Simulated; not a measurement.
Input for the program (plane-wave DFT, PAW):

```yaml
crystal:
  lattice:
    - [3.6540145773, 0.0, 0.0]
    - [0.0, 3.6540145773, 0.0]
    - [0.0, 0.0, 6.0990462049]
  atoms:
    - { symbol: Mn, position: [0.0, 0.5, 0.3279320504], spin: 3.6 }
    - { symbol: Mn, position: [0.5, 0.0, 0.6720679496], spin: 3.6 }
    - { symbol: Fe, position: [0.0, 0.0, 0.0], spin: -1.41 }
    - { symbol: Fe, position: [0.5, 0.5, 0.0], spin: -1.41 }
    - { symbol: As, position: [0.0, 0.5, 0.735817951] }
    - { symbol: As, position: [0.5, 0.0, 0.264182049] }
basis:
  ecutwfc: 420
kpoints:
  mp_grid: { grid: [10, 10, 6] }
  band_path:
    path:
      - [[0.0, 0.0, 0.0], [0.0, 0.5, 0.0], [0.5, 0.5, 0.0], [0.0, 0.0, 0.0], [0.0, 0.0, 0.5], [0.0, 0.5, 0.5], [0.5, 0.5, 0.5], [0.0, 0.0, 0.5]]
      - [[0.0, 0.5, 0.0], [0.0, 0.5, 0.5]]
      - [[0.5, 0.5, 0.0], [0.5, 0.5, 0.5]]
    npoints: 14
hamiltonian:
  xc: pbe
scf:
  occupations: { method: gaussian, width: 0.1 }
  n_extra_bands: 15
output:
  forces: true
  stress: true
  eigenvalues: true
  populations: true
  dos: { projected: true, de: 0.02, nscf_kmesh: { grid: [15, 15, 9] } }
  bader: true
  write_density: true
  write_potential: true
  elf: true
  volumetric_format: npy
magnetization:
  spin_polarized: true
checkpoint:
  read: start.run
  write: ck
  compress: false
  write_wavefunctions: false
  write_every: 100000
```

Command:
```bash
dft run input.yaml --threads 1 --pin off --max-ram 2560MiB --backend cpu --events-out ev --progress --plain --runs-dir out
```

Computed with DFT PBE, scalar-relativistic, plane waves, PAW.

Abridged output (final results; tables in files aren't shown):

```
SCF 1 converged in 2 iterations: F = -26471.798376 eV  dr2 = 1.73e-9
SCF converged after 2 iterations
Magnetization: 4.2070 μB (48.1035 up, 43.8965 down)
Absolute magnetization: 9.8279 μB (∫|ρ↑−ρ↓|, with the PAW one-centre terms)
Spin contamination: 2.5776 ħ² per cell (⟨S²⟩ above its minimum at these occupations)
Per-site moments (μB) at R_I (Å): [(3.26900397, 1.02618241), (3.26900397, 1.02618241), (-1.27836129, 1.00485115), (-1.27836129, 1.00485115), (-0.01388334, 1.00485115), (-0.01388334, 1.00485115)]
Free energy (F): -26471.798376 eV
Harris-Foulkes:  -26471.798376 eV  (|F-HF|=1.74e-9)
Internal energy: -26471.779176 eV  (E = F + TS)
E sigma→0 (E₀):  -26471.788776 eV
Entropy (-TS):   -0.019200 eV (-3.200 meV/atom)
Fermi energy:    16.889310 eV
--- Per-component energies (eV) ---
  E_band       = -1195.982993
  E_kinetic    = 1526.566315
  E_local      = -11298.011895  (includes V_loc(G=0)·N_el)
  E_nonlocal   = -407.072280
  E_hartree    = 5244.213794
  E_xc         = -622.957042
  E_vxc        = -755.415047  (∫ρ·V_xc dr)
  E_paw        = -9015.204064  (= ΣΔE_a)
  E_vpaw       = -750.481779  (= ΣTr[D̂ρ^β])
  E_aug_tail   = 0.001675  (compensation charges beyond the density's cutoff)
  E_ewald      = -11899.315677
  E_smearing   = -0.019200  (= −TS)
--- Forces (eV/Å), atoms counted from 1 ---
  atom   1  Mn     0.00000000     0.00000000     0.00000017
  atom   2  Mn     0.00000000     0.00000000    -0.00000017
  atom   3  Fe     0.00000000     0.00000000     0.00000000
  atom   4  Fe     0.00000000     0.00000000     0.00000000
  atom   5  As     0.00000000     0.00000000    -0.00013064
  atom   6  As     0.00000000     0.00000000     0.00013064
--- Stress (GPa, compression-positive) ---
        0.002560       0.000000       0.000000
        0.000000       0.002560       0.000000
        0.000000       0.000000       0.004026
  P = ⅓ Tr σ = 0.0030 GPa (0.030 kbar)
--- Band table (eV; the first three rows and the last of 168) ---
  k-point 0 ↑: bands = ["-69.3817", "-69.3422", "-64.0715", "-64.0697", "-35.5669", "-35.5669", "-35.5004", "-35.4579", "-35.3965", "-35.3965", "-32.8562", "-32.8430", "-32.8340", "-32.8340", "-32.8263", "-32.8263", "-19.1291", "-19.1283", "-19.1244", "-19.1224", "-19.1130", "-19.1126", "-19.1117", "-19.1117", "-19.1109", "-19.1109", "3.1354", "4.7147", "9.8822", "12.7006", "12.7832", "12.7832", "13.0345", "13.5831", "13.8350", "13.9564", "14.0079", "14.0506", "14.0506", "14.3642", "14.3642", "14.6896", "14.8556", "15.7099", "15.8578", "15.8578", "16.7646", "17.2333", "17.2333", "17.7794", "18.0720", "18.2049", "18.8230", "19.3387", "19.3387", "21.4817", "23.3926", "23.4984", "23.4984", "23. ...
  k-point 1 ↑: bands = ["-69.3818", "-69.3422", "-64.0715", "-64.0697", "-35.5669", "-35.5669", "-35.5004", "-35.4580", "-35.3965", "-35.3965", "-32.8558", "-32.8434", "-32.8341", "-32.8341", "-32.8262", "-32.8262", "-19.1290", "-19.1284", "-19.1243", "-19.1225", "-19.1130", "-19.1125", "-19.1119", "-19.1119", "-19.1108", "-19.1108", "3.2195", "4.5784", "9.9979", "12.3300", "12.8213", "12.8213", "13.0889", "13.7638", "13.8599", "13.9329", "13.9754", "13.9754", "14.2649", "14.3555", "14.3555", "14.5767", "14.9437", "15.6209", "15.8668", "15.8668", "16.7773", "17.3452", "17.3452", "17.7791", "17.9480", "18.0720", "19.2268", "19.2268", "19.3110", "21.2549", "23.2674", "23.6523", "23.6523", "23. ...
  k-point 2 ↑: bands = ["-69.3818", "-69.3422", "-64.0716", "-64.0697", "-35.5669", "-35.5669", "-35.5004", "-35.4579", "-35.3965", "-35.3965", "-32.8547", "-32.8445", "-32.8342", "-32.8342", "-32.8260", "-32.8260", "-19.1289", "-19.1285", "-19.1241", "-19.1227", "-19.1129", "-19.1125", "-19.1121", "-19.1121", "-19.1105", "-19.1105", "3.4600", "4.2381", "10.3155", "11.6675", "12.9149", "12.9149", "13.2398", "13.7419", "13.7916", "13.7916", "13.9221", "14.2535", "14.3748", "14.3748", "14.4218", "14.7134", "15.0368", "15.3868", "15.8475", "15.8475", "16.8019", "17.5854", "17.6582", "17.6582", "17.7786", "18.0720", "18.9250", "18.9250", "20.1204", "20.8947", "23.1098", "23.4967", "23.9821", "24 ...
  k-point 83 ↓: bands = ["-70.8196", "-70.8196", "-60.4448", "-60.4448", "-37.0754", "-37.0754", "-36.8797", "-36.8797", "-36.7663", "-36.7663", "-29.3279", "-29.3279", "-29.2727", "-29.2727", "-29.2602", "-29.2602", "-19.1327", "-19.1327", "-19.1265", "-19.1265", "-19.1128", "-19.1128", "-19.1127", "-19.1127", "-19.1045", "-19.1045", "5.3542", "5.3542", "10.7754", "10.7754", "11.8322", "11.8322", "12.7048", "12.7048", "13.5794", "13.5794", "14.2339", "14.2339", "15.0200", "15.0200", "15.5701", "15.5701", "16.0794", "16.0794", "17.4345", "17.4345", "17.9062", "17.9062", "18.3955", "18.3955", "18.7307", "18.7307", "18.8262", "18.8262", "21.8623", "21.8623", "22.8000", "22.8000", "23.3184", "2 ...
--- Löwdin populations: 6 sites ---
  site symbol q [e]    m [muB]
     0     Mn     14.3811     3.5125
     1     Mn     14.3811     3.5125
     2     Fe     15.6876    -1.3323
     3     Fe     15.6876    -1.3323
     4     As     15.5299    -0.0694
     5     As     15.5299    -0.0694
  spilling = 0.008726 (of n_electrons = 92.000000)
--- Bader charges: 6 sites ---
  site symbol charge [e]  shift [e]    m [muB]
     0     Mn      0.6869     0.0015     3.4289
     1     Mn      0.6870     0.0015     3.4289
     2     Fe      0.1257     0.0029    -1.3111
     3     Fe      0.1257     0.0029    -1.3111
     4     As     -0.8127     0.0044    -0.0143
     5     As     -0.8127     0.0044    -0.0143
  estimated error of the sums over rays = 5.7e-4 e
```

Self-consistency was reached.

The run took 3 min on 1 thread of Arm Neoverse V2, on a shared host, peak memory 0.95 GiB.

The run starts from the saved density of an earlier one, so iterations and time are fewer than from atoms.